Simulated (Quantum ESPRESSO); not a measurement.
# FeO2 (R-3m) in Quantum ESPRESSO: reference runs

How does FeO2 come out in PBEsol? The cell is run as given and disturbed.

Program: Quantum ESPRESSO 7.5. These are calculated values, not measurements. Logs are shortened: lines on timing, memory, paths and dates and some standing lists are left out, and cuts for length are marked.

## 1. The crystal as given

The structure is trigonal, space group R-3m (No. 166). The conventional cell has a = 2.992 Å, b = 2.992 Å, c = 14.763 Å, α = 90.00°, β = 90.00°, γ = 120.00°. Fe (site symmetry -3m) has 6 O at 1.98 Å as nearest neighbours. Around O (site symmetry 3m) lie 3 Fe at 1.98 Å.

The cell comes from a database or a generator and needn't be the stable form of this composition.

## 2. Single point, PBEsol, collinear spin, ferromagnetic start

Input file pw.in:

```
&CONTROL
  calculation = 'scf'
  prefix = 'pwscf'
  outdir = './tmp'
  pseudo_dir = './pseudo'
  tprnfor = .true.
  tstress = .true.
  disk_io = 'low'
/
&SYSTEM
  ibrav = 0
  celldm(1) = 8
  nat = 3
  ntyp = 2
  ecutwfc = 56
  ecutrho = 448
  nbnd = 24
  occupations = 'smearing'
  smearing = 'fd'
  degauss = 0.00367493
  nspin = 2
  starting_magnetization(1) = 0.1875
  starting_magnetization(2) = 0
/
&ELECTRONS
  conv_thr = 6d-10
  electron_maxstep = 120
  mixing_beta = 0.3
/
ATOMIC_SPECIES
Fe    55.8450 fe_pbesol_v1.5.uspp.F.UPF
O     15.9990 o_pbesol_v1.2.uspp.F.UPF
CELL_PARAMETERS alat
  0.3533442776540   0.2040034138154   1.1624505003018
 -0.3533442776540   0.2040034138154   1.1624505003018
  0.0000000000000  -0.4080068276543   1.1624505003018
ATOMIC_POSITIONS crystal
Fe     0.5000000000    0.5000000000    0.5000000000
O      0.2320840000    0.2320840000    0.2320840000
O      0.7679160000    0.7679160000    0.7679160000
K_POINTS automatic
10 10 10 0 0 0
```

Input file pp_density.in:

```
&INPUTPP
  prefix = 'pwscf'
  outdir = './tmp'
  filplot = 'density.dat'
  plot_num = 0
/
&PLOT
  nfile = 1
  filepp(1) = 'density.dat'
  iflag = 3
  output_format = 6
  fileout = 'density.cube'
/
```

Input file pp_potential.in:

```
&INPUTPP
  prefix = 'pwscf'
  outdir = './tmp'
  filplot = 'potential.dat'
  plot_num = 11
/
&PLOT
  nfile = 1
  filepp(1) = 'potential.dat'
  iflag = 3
  output_format = 6
  fileout = 'potential.cube'
/
```

Input file pp_spin.in:

```
&INPUTPP
  prefix = 'pwscf'
  outdir = './tmp'
  filplot = 'spin.dat'
  plot_num = 6
/
&PLOT
  nfile = 1
  filepp(1) = 'spin.dat'
  iflag = 3
  output_format = 6
  fileout = 'spin.cube'
/
```

Potentials or basis: GBRV 1.5 PBEsol.

Launch:

```sh
$ OMP_NUM_THREADS=1 mpirun -n 2 pw.x -nk 2 -in pw.in > pw.out
$ OMP_NUM_THREADS=1 mpirun -n 1 pp.x -in pp_density.in > pp_density.out
$ OMP_NUM_THREADS=1 mpirun -n 1 pp.x -in pp_potential.in > pp_potential.out
$ OMP_NUM_THREADS=1 mpirun -n 1 pp.x -in pp_spin.in > pp_spin.out
```

pw.out:

```text
This program is part of the open-source Quantum ESPRESSO suite
     for quantum simulation of materials; please cite
         "P. Giannozzi et al., J. Phys.:Condens. Matter 21 395502 (2009);
         "P. Giannozzi et al., J. Phys.:Condens. Matter 29 465901 (2017);
         "P. Giannozzi et al., J. Chem. Phys. 152 154105 (2020);
     in publications or presentations arising from this work. More details at

     Message from routine setup:
     using ibrav=0 with symmetry is DISCOURAGED, use correct ibrav instead

     K-points division:     npool     =       2
     Subspace diagonalization in iterative solution of the eigenvalue problem:
     a serial algorithm will be used

     G-vector sticks info
     --------------------
     sticks:   dense  smooth     PW     G-vecs:    dense   smooth      PW
     Sum        1905     961    319                41175    14655    2815

     Using Slab Decomposition

     bravais-lattice index     =            0
     lattice parameter (alat)  =       8.0000  a.u.
     unit-cell volume          =     257.4134 (a.u.)^3
     number of atoms/cell      =            3
     number of atomic types    =            2
     number of electrons       =        28.00
     number of Kohn-Sham states=           24
     kinetic-energy cutoff     =      56.0000  Ry
     charge density cutoff     =     448.0000  Ry
     scf convergence threshold =      6.0E-10
     mixing beta               =       0.3000
     number of iterations used =            8  plain     mixing
     Exchange-correlation= SLA  PW   PSX  PSC
                           (   1   4  10   8   0   0   0)

     celldm(1)=   8.000000  celldm(2)=   0.000000  celldm(3)=   0.000000
     celldm(4)=   0.000000  celldm(5)=   0.000000  celldm(6)=   0.000000

     crystal axes: (cart. coord. in units of alat)
               a(1) = (   0.353344   0.204003   1.162451 )
               a(2) = (  -0.353344   0.204003   1.162451 )
               a(3) = (   0.000000  -0.408007   1.162451 )

     reciprocal axes: (cart. coord. in units 2 pi/alat)
               b(1) = (  1.415051  0.816980  0.286751 )
               b(2) = ( -1.415051  0.816980  0.286751 )
               b(3) = (  0.000000 -1.633960  0.286751 )

     PseudoPot. # 1 for Fe read from file:
     fe_pbesol_v1.5.uspp.F.UPF
     Pseudo is Ultrasoft + core correction, Zval = 16.0
     Generated by new atomic code, or converted to UPF format
     Using radial grid of  861 points,  6 beta functions with:
                l(1) =   0
                l(2) =   0
                l(3) =   1
                l(4) =   1
                l(5) =   2
                l(6) =   2
     Q(r) pseudized with  8 coefficients,  rinner =    1.000   1.000   1.000
                                                       1.000   1.000

     PseudoPot. # 2 for O  read from file:
     o_pbesol_v1.2.uspp.F.UPF
     Pseudo is Ultrasoft + core correction, Zval =  6.0
     Generated by new atomic code, or converted to UPF format
     Using radial grid of  737 points,  5 beta functions with:
                l(1) =   0
                l(2) =   0
                l(3) =   1
                l(4) =   1
                l(5) =   2
     Q(r) pseudized with  8 coefficients,  rinner =    0.900   0.900   0.900
                                                       0.900   0.900

     atomic species   valence    mass     pseudopotential
     Fe               16.00    55.84500     Fe( 1.00)
     O                 6.00    15.99900     O ( 1.00)

     Starting magnetic structure
     atomic species   magnetization
     Fe              0.188
     O               0.000

     12 Sym. Ops., with inversion, found

   Cartesian axes

     site n.     atom                  positions (alat units)
         1        Fe     tau(   1) = (   0.0000000  -0.0000000   1.7436758  )
         2        O      tau(   2) = (   0.0000000  -0.0000000   0.8093585  )
         3        O      tau(   3) = (   0.0000000  -0.0000000   2.6779930  )

     number of k points=   116  Fermi-Dirac smearing, width (Ry)=  0.0037

     Number of k-points >= 100: set verbosity='high' to print them.

     Dense  grid:    41175 G-vectors     FFT dimensions: (  72,  72,  72)

     Smooth grid:    14655 G-vectors     FFT dimensions: (  48,  48,  48)

     Check: negative core charge=   -0.000020
     Generating pointlists ...
     new r_m :   0.1928 (alat units)  1.5426 (a.u.) for type    1
     new r_m :   0.1928 (alat units)  1.5426 (a.u.) for type    2

     Initial potential from superposition of free atoms

     starting charge      27.0000, renormalised to      28.0000
     Starting wfcs are   21 randomized atomic wfcs +    3 random wfcs

     Self-consistent Calculation

     iteration #  1     ecut=    56.00 Ry     beta= 0.30
     Davidson diagonalization with overlap
     ethr =  1.00E-02,  avg # of iterations =  4.8

     total energy              =    -314.09368038 Ry
     estimated scf accuracy    <       1.49108564 Ry

     total magnetization       =     3.26 Bohr mag/cell
     absolute magnetization    =     3.27 Bohr mag/cell

     iteration #  2     ecut=    56.00 Ry     beta= 0.30
     Davidson diagonalization with overlap
     ethr =  5.33E-03,  avg # of iterations =  2.0

     total energy              =    -313.86137799 Ry
     estimated scf accuracy    <       7.80264201 Ry

     total magnetization       =     0.80 Bohr mag/cell
     absolute magnetization    =     0.81 Bohr mag/cell

     iteration #  3     ecut=    56.00 Ry     beta= 0.30
     Davidson diagonalization with overlap
     ethr =  5.33E-03,  avg # of iterations =  1.0

     total energy              =    -314.53712973 Ry
     estimated scf accuracy    <       0.23216632 Ry

     total magnetization       =     2.42 Bohr mag/cell
     absolute magnetization    =     2.59 Bohr mag/cell
[... 115 lines left out ...]
     total energy              =    -314.58358033 Ry
     estimated scf accuracy    <          5.9E-09 Ry

     total magnetization       =     2.00 Bohr mag/cell
     absolute magnetization    =     2.11 Bohr mag/cell

     iteration # 16     ecut=    56.00 Ry     beta= 0.30
     Davidson diagonalization with overlap
     ethr =  2.10E-11,  avg # of iterations =  2.0

     total energy              =    -314.58358035 Ry
     estimated scf accuracy    <          1.2E-09 Ry

     total magnetization       =     2.00 Bohr mag/cell
     absolute magnetization    =     2.11 Bohr mag/cell

     iteration # 17     ecut=    56.00 Ry     beta= 0.30
     Davidson diagonalization with overlap
     ethr =  4.18E-12,  avg # of iterations =  2.0

     Magnetic moment per site  (integrated on atomic sphere of radius R)
     atom   1 (R=0.193)  charge= 13.0372  magn=  1.8134
     atom   2 (R=0.193)  charge=  5.2824  magn=  0.0054
     atom   3 (R=0.193)  charge=  5.2824  magn=  0.0054

     End of self-consistent calculation

     Number of k-points >= 100: set verbosity='high' to print the bands.

     the Fermi energy is     5.6564 ev

!    total energy              =    -314.58358037 Ry
     estimated scf accuracy    <          2.8E-10 Ry
     smearing contrib. (-TS)   =      -0.00276014 Ry
     internal energy E=F+TS    =    -314.58082023 Ry

     The total energy is F=E-TS. E is the sum of the following terms:
     one-electron contribution =    -262.42277024 Ry
     hartree contribution      =     140.31759393 Ry
     xc contribution           =     -42.76706276 Ry
     ewald contribution        =    -149.70858116 Ry

     total magnetization       =     2.00 Bohr mag/cell
     absolute magnetization    =     2.11 Bohr mag/cell

     convergence has been achieved in  17 iterations

     Forces acting on atoms (cartesian axes, Ry/au):

     atom    1 type  1   force =    -0.00000000    0.00000000    0.00000000
     atom    2 type  2   force =    -0.00000000    0.00000000   -0.06314527
     atom    3 type  2   force =     0.00000000   -0.00000000    0.06314527

     Total force =     0.089301     Total SCF correction =     0.000016

     Computing stress (Cartesian axis) and pressure

          total   stress  (Ry/bohr**3)                   (kbar)     P=     -242.24
  -0.00201892  -0.00000000   0.00000000         -296.99       -0.00        0.00
   0.00000000  -0.00201892  -0.00000000            0.00     -296.99       -0.00
  -0.00000000  -0.00000000  -0.00090237           -0.00       -0.00     -132.74

=------------------------------------------------------------------------------=
   JOB DONE.
=------------------------------------------------------------------------------=
```

It took 4 min on 2 MPI ranks of Arm Neoverse V2, shared host; peak memory 0.52 GiB.

What came out:

| Quantity | Value |
| --- | --- |
| Free energy | -4280.1277 eV |
| Pressure | -24.2 GPa |
| Largest force | 1.624 eV/Å |
| Band gap on the k mesh | none (metal or under the smearing width) |
| Net moment | 2.00 μB per cell |
| Absolute moment | 2.11 μB per cell |
| Site moments | Fe +1.81; O +0.01 μB |
| Valence electrons inside the program's atomic spheres | Fe 13.04; O 5.28 |

Forces on the atoms (eV/Å):
```
Fe   0.000  0.000  0.000
O    0.000  0.000 -1.624
O    0.000  0.000  1.624
```

Stress tensor (GPa, compression positive):
```
-29.70   0.00   0.00
  0.00 -29.70   0.00
  0.00   0.00 -13.27
```

Caveat: so large a pressure means that the cell lies far from this level's equilibrium, or that cutoff or potentials fall short; a cell with one magnetic atom can't hold antiferromagnetic order, which such compounds often take; semilocal functionals often make such compounds metallic where correlation or magnetic order opens a gap, which also shifts bond lengths; forces of over 1 eV/Å show positions far from the minimum, so gaps and moduli don't describe the material at rest.

(Continued in part 2 of 2.)
